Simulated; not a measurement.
# Na3SbO3: Field gradients at the nuclei

The cell is a computed structure from the Materials Project (it need not be an observed phase).

```cif
data_Na3SbO3
_symmetry_space_group_name_H-M 'I-43m'
_symmetry_Int_Tables_number 217
_cell_length_a 9.4418
_cell_length_b 9.4418
_cell_length_c 9.4418
_cell_angle_alpha 90.000
_cell_angle_beta 90.000
_cell_angle_gamma 90.000
loop_
_atom_site_label
_atom_site_type_symbol
_atom_site_symmetry_multiplicity
_atom_site_Wyckoff_symbol
_atom_site_fract_x
_atom_site_fract_y
_atom_site_fract_z
Na Na 24 g 0.8784 0.6012 0.1216
Sb Sb 8 c 0.3551 0.3551 0.3551
O O 24 g 0.6482 0.1301 0.1301
```

One atom of each set is listed; the run and its k-mesh use a cell of 28 atoms with edges of 8.18, 8.18, 8.18 Å.

The numbers come from a DFT calculation (r2SCAN, plane waves and PAW, scalar-relativistic, 500 eV cutoff, Γ-centred 3×3×3 k-points, Fermi–Dirac smearing 0.02 eV).

V_zz is the principal component of the electric field gradient with the largest magnitude, η = (V_xx − V_yy)/V_zz and C_Q = eQV_zz/h.

²³Na: I = 3/2, Q = 104.0 mb; ¹²³Sb: I = 7/2, Q = -692.0 mb; O-17: I = 5/2, Q = -25.58 mb. Q values from Pyykkö, Mol. Phys. 116, 1328 (2018).

```csv
site,atoms,first shell,V_zz (10²¹ V/m²),η,C_Q (MHz)
Na,12,5 O at 2.36–2.42 Å,1.37,0.38,3.45
Sb,4,3 O at 1.96 Å,-28.2,0.00,473
O,12,"1 Sb at 1.96 Å, 5 Na at 2.36–2.42 Å",7.51,0.04,-4.65
```

An axis of threefold or higher order runs through Sb, so V_zz lies along it and η is zero. At O V_zz points along its shortest bond, to Sb (within 2°).

Without spin–orbit coupling (the program notes it for Sb) the gradients can shift by some per cent, and by up to a factor of two, as the program warns. With these PAW files V_zz is typically within 2 to 3 % of all-electron values, but misses above 10 % occur on Sb.

The run took 33 s of wall time (32 s of CPU time) and 1.5 GiB at its peak, on 1 thread of Intel Xeon 6975P-C (Granite Rapids) (x86_64; 48 cores open to the job, memory cap 2.5 GiB, no GPU), a shared host with a load of 0.3 a core.
